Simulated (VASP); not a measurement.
# GaN (Imm2) in VASP: notebook

The runs below take GaN through single point, with LDA.

Program: VASP 6.6.1. These are calculated values, not measurements. Logs are shortened: lines on timing, memory, paths and dates and some standing lists are left out, and cuts for length are marked.

## 1. The cell of the first run

Symmetry: Imm2, No. 44, orthorhombic system. The conventional cell has a = 3.020 Å, b = 4.270 Å, c = 3.020 Å, α = 90.00°, β = 90.00°, γ = 90.00°. Ga (site symmetry mm2) has 2 N at 1.86 Å as nearest neighbours. N (site symmetry mm2) has 2 Ga at 1.86 Å as nearest neighbours.

Measurements of this composition are mostly on another form, of space group No. 186.

## 2. Single point, LDA (atom 1 (Ga) moved by (-0.300, -0.300) A along x and z)

Input file INCAR:

```
PREC = Accurate
ENCUT = 520
EDIFF = 1E-7
ISMEAR = 0
SIGMA = 0.03
LREAL = False
LASPH = True
NELM = 100
ALGO = Fast
ISIF = 2
LWAVE = False
LCHARG = False
GGA = CA
NBANDS = 16
```

Input file KPOINTS:

```
Automatic mesh
0
Gamma
  14 14 14
```

Input file POSCAR:

```
GaN
1.0
    0.0000000000      2.1352350000      2.1352350000
    2.1352350000      0.0000000000      2.1352350000
    2.1352350000      2.1352350000      0.0000000000
Ga N
1 1
Direct
    0.0000000000     -0.1404997576      0.0000000000
    0.5000000000      0.5000000000      0.5000000000
```

Potentials or basis: VASP PAW LDA potentials, release 64 (Ga_d, N).

Command:

```console
$ cat potpaw_LDA.64/Ga_d/POTCAR potpaw_LDA.64/N/POTCAR > POTCAR
$ mpirun -np 1 vasp_std > vasp.out
```

OUTCAR:

```text
PREC = Accurate
   ENCUT = 520
   EDIFF = 1E-7
   ISMEAR = 0
   LREAL = False
   LASPH = True
   NELM = 100
   ISIF = 2
   GGA = CA

 ion  position               nearest neighbor table
   1  0.000  0.860  0.000-   2 1.86   2 1.86   2 2.18   2 2.18
   2  0.500  0.500  0.500-   1 1.86   1 1.86   1 2.18   1 2.18

  LATTYP: Found a face centered cubic cell.
 ALAT       =     4.2704700000

  Lattice vectors:

 A1 = (   0.0000000000,   2.1352350000,   2.1352350000)
 A2 = (   2.1352350000,   0.0000000000,   2.1352350000)
 A3 = (   2.1352350000,   2.1352350000,   0.0000000000)

Analysis of symmetry for initial positions (statically):
=====================================================================
 Subroutine PRICEL returns:
 Original cell was already a primitive cell.

 Routine SETGRP: Setting up the symmetry group for a
 face centered cubic supercell.

 Subroutine GETGRP returns: Found  4 space group operations
 (whereof  4 operations were pure point group operations)
 out of a pool of 48 trial point group operations.

The static configuration has the point symmetry C_2v.

Analysis of symmetry for dynamics (positions and initial velocities):
=====================================================================
 Subroutine PRICEL returns:
 Original cell was already a primitive cell.

 Routine SETGRP: Setting up the symmetry group for a
 face centered cubic supercell.

 Subroutine GETGRP returns: Found  4 space group operations
 (whereof  4 operations were pure point group operations)
 out of a pool of 48 trial point group operations.

The dynamic configuration has the point symmetry C_2v.

 Subroutine INISYM returns: Found  4 space group operations
 (whereof  4 operations are pure point group operations),
 and found     1 'primitive' translations

----------------------------------------------------------------------------------------

                                     Primitive cell

  volume of cell :      19.4700

  direct lattice vectors                    reciprocal lattice vectors
     0.000000000  2.135235000  2.135235000    -0.234166263  0.234166263  0.234166263
     2.135235000  0.000000000  2.135235000     0.234166263 -0.234166263  0.234166263
     2.135235000  2.135235000  0.000000000     0.234166263  0.234166263 -0.234166263

  length of vectors
     3.019678296  3.019678296  3.019678296     0.405587864  0.405587864  0.405587864

  position of ions in fractional coordinates (direct lattice)
     0.000000000  0.859500242  0.000000000
     0.500000000  0.500000000  0.500000000

  ion indices of the primitive-cell ions
   primitive index   ion index
                 1           1
                 2           2

----------------------------------------------------------------------------------------

 KPOINTS: Automatic mesh

Automatic generation of k-mesh.
 Grid dimensions read from file:
 generate k-points for:   14   14   14

 Generating k-lattice:

  Cartesian coordinates                     Fractional coordinates (reciprocal lattice)
    -0.016726162  0.016726162  0.016726162     0.071428571  0.000000000  0.000000000
     0.016726162 -0.016726162  0.016726162     0.000000000  0.071428571  0.000000000
     0.016726162  0.016726162 -0.016726162     0.000000000  0.000000000  0.071428571

  Length of vectors
     0.028970562  0.028970562  0.028970562

  Shift w.r.t. Gamma in fractional coordinates (k-lattice)
     0.000000000  0.000000000  0.000000000

 Subroutine IBZKPT returns following result:
 ===========================================

 Found    428 irreducible k-points:

 Following reciprocal coordinates:
            Coordinates               Weight
  0.000000  0.000000  0.000000      1.000000
  0.071429  0.000000  0.000000      4.000000
  0.000000  0.071429  0.000000      4.000000
  0.142857  0.000000  0.000000      4.000000
  0.000000  0.142857  0.000000      4.000000
  0.214286  0.000000  0.000000      4.000000
[... 16 lines left out ...]
  0.000000  0.214286  0.071429      8.000000
  0.071429  0.000000  0.214286      4.000000
 [... further k-points ...]
   k-points           NKPTS =    428   k-points in BZ     NKDIM =    428   number of bands    NBANDS=     16
   number of dos      NEDOS =    301   number of ions     NIONS =      2
   total plane-waves  NPLWV =  13824
   dimension x,y,z NGX =    24 NGY =   24 NGZ =   24
   dimension x,y,z NGXF=    48 NGYF=   48 NGZF=   48
   ions per type =               1   1
   NGX,Y,Z   is equivalent  to a cutoff of  13.21, 13.21, 13.21 a.u.
   NGXF,Y,Z  is equivalent  to a cutoff of  26.43, 26.43, 26.43 a.u.
 SYSTEM =  unknown system
   PREC   = accura    normal or accurate (medium, high low for compatibility)
   ISTART =      0    job   : 0-new  1-cont  2-samecut
   ICHARG =      2    charge: 1-file 2-atom 10-const
   ISPIN  =      1    spin polarized calculation?
   LNONCOLLINEAR =      F non collinear calculations
   LSORBIT =      F    spin-orbit coupling
   LASPH  =      T    aspherical Exc in radial PAW
   ENCUT  =  520.0 eV  38.22 Ry    6.18 a.u.   5.61  5.61  5.61*2*pi/ulx,y,z
   NELM   =    100;   NELMIN=  2; NELMDL= -5     # of ELM steps
   EDIFF  = 0.1E-06   stopping-criterion for ELM
   LREAL  =      F    real-space projection
   EDIFFG = 0.1E-05   stopping-criterion for IOM
   NSW    =      0    number of steps for IOM
   IBRION =     -1    ionic relax: 0-MD 1-quasi-New 2-CG
   NFREE  =      0    steps in history (QN), initial steepest desc. (CG)
   ISIF   =      2    stress and relaxation
   ISYM   =      2    0-nonsym 1-usesym 2-fastsym
   POTIM  = 0.5000    time-step for ionic-motion
   TEBEG  =    0.0;   TEEND  =   0.0 temperature during run
   PSTRESS=    0.0 pullay stress
   NELECT =      18.0000    total number of electrons
   NUPDOWN=      -1.0000    fix difference up-down
   EMIN   =  10.00;   EMAX   =-10.00  energy-range for DOS
   EFERMI =   0.00;   METHOD = LEGACY
   ISMEAR =     0;   SIGMA  =   0.03  broadening in eV -4-tet -1-fermi 0-gaus
   EFERMI_NEDOS =   21; number of points for ismear=-14 and -15
   IALGO  =     68    algorithm
   IMIX   =      4    mixing-type and parameters
     AMIX     =   0.40;   BMIX     =  1.00
     AMIX_MAG =   1.60;   BMIX_MAG =  1.00
  volume/ion in A,a.u.               =       9.74        65.70
  Fermi-wavevector in a.u.,A,eV,Ry     =   1.594814  3.013761 34.605481  2.543431
  Thomas-Fermi vector in A             =   2.692830
   LORBIT       =      0    0 simple, 1 ext, 2 COOP (PROOUT), +10 PAW based schemes
   GGA     = CA    functional components
   LHFCALC =     F    Hartree Fock is set to
   AEXX    =    0.0000 exact exchange contribution
   IVDW    =     0    specifies the selected vdW correction
   LEPSILON=     F    determine dielectric tensor
   LRPA    =     F    only Hartree local field effects (RPA)
 non-spin polarized calculation
 RMM-DIIS sequential band-by-band and
 Gauss-broadening in eV      SIGMA  =   0.03
  energy-cutoff  :      520.00
  volume of cell :       19.47
 maximum number of plane-waves:       544
   NGX = 11   NGY = 11   NGZ = 11

 number of electron      18.0000002 magnetization

 Free energy of the ion-electron system (eV)
  ---------------------------------------------------
  ext. energy  EPLUGINS =         0.00000000
  ---------------------------------------------------
  free energy    TOTEN  =       -12.82126242 eV

  energy without entropy =      -12.82126242  energy(sigma->0) =      -12.82126242

 E-fermi :   7.4630     XC(G=0): -13.2364

 val. band max:        7.2182778770   @ k =   0.0714   0.0000  -0.0714
 cond. band min:       7.6761691623   @ k =   0.5000   0.0000   0.5000
 fundamental gap:      0.4578912853
 Fermi energy:         7.4629804230

 k-point     1 :       0.0000    0.0000    0.0000
  band No.  band energies     occupation
      1      -9.8529      2.00000
      2      -6.8672      2.00000
      3      -6.8662      2.00000
      4      -6.8329      2.00000
      5      -6.7582      2.00000
      6      -6.7216      2.00000
[... 8 lines left out ...]
     15      23.0805      0.00000
     16      24.5127      0.00000

 k-point     2 :       0.0714    0.0000    0.0000
  band No.  band energies     occupation
      1      -9.7627      2.00000
      2      -6.8714      2.00000
      3      -6.8582      2.00000
      4      -6.8265      2.00000
      5      -6.7588      2.00000
      6      -6.7208      2.00000
[... 8 lines left out ...]
     15      23.8710      0.00000
     16      24.3895      0.00000

 k-point     3 :       0.0000    0.0714    0.0000
  band No.  band energies     occupation
      1      -9.7659      2.00000
      2      -6.8731      2.00000
      3      -6.8673      2.00000
      4      -6.8247      2.00000
      5      -6.7507      2.00000
      6      -6.7229      2.00000
[... 8 lines left out ...]
     15      22.9704      0.00000
     16      24.4741      0.00000

 k-point     4 :       0.1429    0.0000    0.0000
  band No.  band energies     occupation
      1      -9.5010      2.00000
      2      -6.8838      2.00000
      3      -6.8407      2.00000
      4      -6.8091      2.00000
      5      -6.7668      2.00000
      6      -6.6994      2.00000
[... 8 lines left out ...]
     15      23.5905      0.00000
     16      24.5630      0.00000
[... 324 lines left out ...]
 k-point    22 :       0.2143    0.0714    0.0000
  band No.  band energies     occupation
      1      -9.1789      2.00000
      2      -6.8788      2.00000
      3      -6.8445      2.00000
      4      -6.7786      2.00000
      5      -6.7627      2.00000
      6      -6.6651      2.00000
[... 8 lines left out ...]
     15      24.3525      0.00000
     16      25.5201      0.00000

 k-point    23 :       0.0000    0.2143    0.0714
  band No.  band energies     occupation
      1      -9.2006      2.00000
      2      -6.9244      2.00000
      3      -6.8838      2.00000
      4      -6.7594      2.00000
      5      -6.7170      2.00000
      6      -6.6714      2.00000
[... 8 lines left out ...]
     15      24.3462      0.00000
     16      25.7704      0.00000

 k-point    24 :       0.0714    0.0000    0.2143
  band No.  band energies     occupation
      1      -9.2024      2.00000
      2      -6.8999      2.00000
      3      -6.8305      2.00000
      4      -6.8100      2.00000
      5      -6.7527      2.00000
      6      -6.6215      2.00000
[... 8 lines left out ...]
     15      24.3086      0.00000
     16      25.6675      0.00000

 [... further k-points ...]

------------------------ aborting loop because EDIFF is reached ----------------------------------------

  FORCE on cell =-STRESS in cart. coord.  units (eV):
  Direction    XX          YY          ZZ          XY          YZ          ZX
  --------------------------------------------------------------------------------------
  -------------------------------------------------------------------------------------
  Total        2.1025632     -1.9649467      2.1025632      0.0000000      0.0000000     -0.2893883
  in kB      173.0185241   -161.6941556    173.0185241      0.0000000      0.0000000    -23.8135722
  external PRESSURE =      61.4476309 kB  Pullay stress =       0.0000000 kB

 VOLUME and BASIS-vectors are now :
 -----------------------------------------------------------------------------
  energy-cutoff  :      520.00
  volume of cell :       19.47
      direct lattice vectors                 reciprocal lattice vectors
     0.000000000  2.135235000  2.135235000    -0.234166263  0.234166263  0.234166263
     2.135235000  0.000000000  2.135235000     0.234166263 -0.234166263  0.234166263
     2.135235000  2.135235000  0.000000000     0.234166263  0.234166263 -0.234166263

 POSITION                                       TOTAL-FORCE (eV/Angst)
 -----------------------------------------------------------------------------------
      1.83524      0.00000      1.83524         1.015942     -0.000000      1.015942
      2.13524      2.13524      2.13524        -1.015942      0.000000     -1.015942
 -----------------------------------------------------------------------------------
    total drift:                                0.000290      0.000000      0.000290

  FREE ENERGIE OF THE ION-ELECTRON SYSTEM (eV)
  ---------------------------------------------------
  free  energy   TOTEN  =       -12.8212624233 eV

  energy  without entropy=      -12.8212624233  energy(sigma->0) =      -12.82126242
```

Wall time 76 s (1 thread of Intel Xeon Platinum 8488C (Sapphire Rapids), shared host); peak memory 0.23 GiB.

What came out:

```
Free energy            : -12.8213 eV
Pressure               : 6.1 GPa
Largest force          : 1.437 eV/Å
Band gap on the k mesh : 0.46 eV, indirect (least direct gap 1.95 eV)
```

Forces in eV/Å, atoms in the order of the input:
```
Ga   1.016  0.000  1.016
N   -1.016  0.000 -1.016
```

Levels at points of the mesh, in eV from the valence-band top:
| k point | band 7 | band 8 | band 9 | band 10 | band 11 | band 12 |
| --- | --- | --- | --- | --- | --- | --- |
| (0.00, 0.00, 0.00) | -0.80 | -0.19 | -0.04 | 1.91 | 12.45 | 12.85 |
| (0.50, 0.00, 0.00) | -8.33 | -0.61 | -0.59 | 4.90 | 7.66 | 9.81 |
| (0.00, 0.50, 0.00) | -7.89 | -0.77 | -0.20 | 4.85 | 7.86 | 9.67 |
| (0.50, 0.50, 0.00) | -7.10 | -2.91 | -2.65 | 0.49 | 7.06 | 11.79 |
| (0.50, 0.00, 0.50) | -6.88 | -3.20 | -2.26 | 0.46 | 6.70 | 11.52 |

Caveat: forces of over 1 eV/Å show positions far from the minimum, so gaps and moduli don't describe the material at rest. A k mesh can miss the band edges.

## 3. Single point, LDA (atom 1 (Ga) moved by (-0.150, -0.150) A along x and z)

Input file INCAR:

```
SYSTEM = GaN
PREC = Accurate ; ENCUT = 520
EDIFF = 1E-6 ; ISMEAR = 0
SIGMA = 0.03 ; LREAL = .FALSE.
LASPH = .TRUE. ; NELM = 100
ALGO = Fast ; ISIF = 2
LWAVE = .FALSE. ; LCHARG = .FALSE.
GGA = CA ; NBANDS = 16
```

Input file KPOINTS:

```
regular mesh
0
G
  14 14 14
  0 0 0
```

POSCAR, as its differences from that of step 2:

```diff
@@ -8,3 +8,3 @@
 Direct
-    0.0000000000     -0.1404997576      0.0000000000
+    0.0000000000     -0.0702498788      0.0000000000
     0.5000000000      0.5000000000      0.5000000000
```

Potentials or basis: VASP PAW LDA potentials, release 64 (Ga_d, N).

Command:

```console
$ cat potpaw_LDA.64/Ga_d/POTCAR potpaw_LDA.64/N/POTCAR > POTCAR
$ mpirun -np 1 vasp_std > vasp.out
```

Run time: 66 s. Hardware: 1 thread of Intel Xeon Platinum 8488C (Sapphire Rapids), shared host; peak memory 0.23 GiB.

Results (log left out):

| Quantity | Value |
| --- | --- |
| Free energy | -13.0030 eV |
| Pressure | -7.8 GPa |
| Largest force | 0.403 eV/Å |
| Band gap on the k mesh | 0.29 eV, indirect (least direct gap 2.32 eV) |

Forces on the atoms (eV/Å):
```
Ga   0.285  0.000  0.285
N   -0.285  0.000 -0.285
```

Stress tensor (GPa, compression positive):
```
 -4.80   0.00   0.26
  0.00 -13.84   0.00
  0.26   0.00  -4.80
```

Levels at points of the mesh, in eV from the valence-band top:
| k point | band 7 | band 8 | band 9 | band 10 | band 11 | band 12 |
| --- | --- | --- | --- | --- | --- | --- |
| (0.00, 0.00, 0.00) | -0.54 | -0.37 | -0.35 | 1.97 | 13.53 | 13.63 |
| (0.50, 0.00, 0.00) | -8.19 | -0.28 | -0.27 | 4.69 | 8.10 | 9.03 |
| (0.00, 0.50, 0.00) | -8.07 | -0.30 | -0.15 | 4.65 | 8.29 | 9.00 |
| (0.50, 0.50, 0.00) | -6.95 | -2.92 | -2.85 | 0.33 | 7.58 | 11.60 |
| (0.50, 0.00, 0.50) | -6.89 | -2.99 | -2.72 | 0.29 | 7.41 | 11.52 |

A k mesh can miss the band edges.
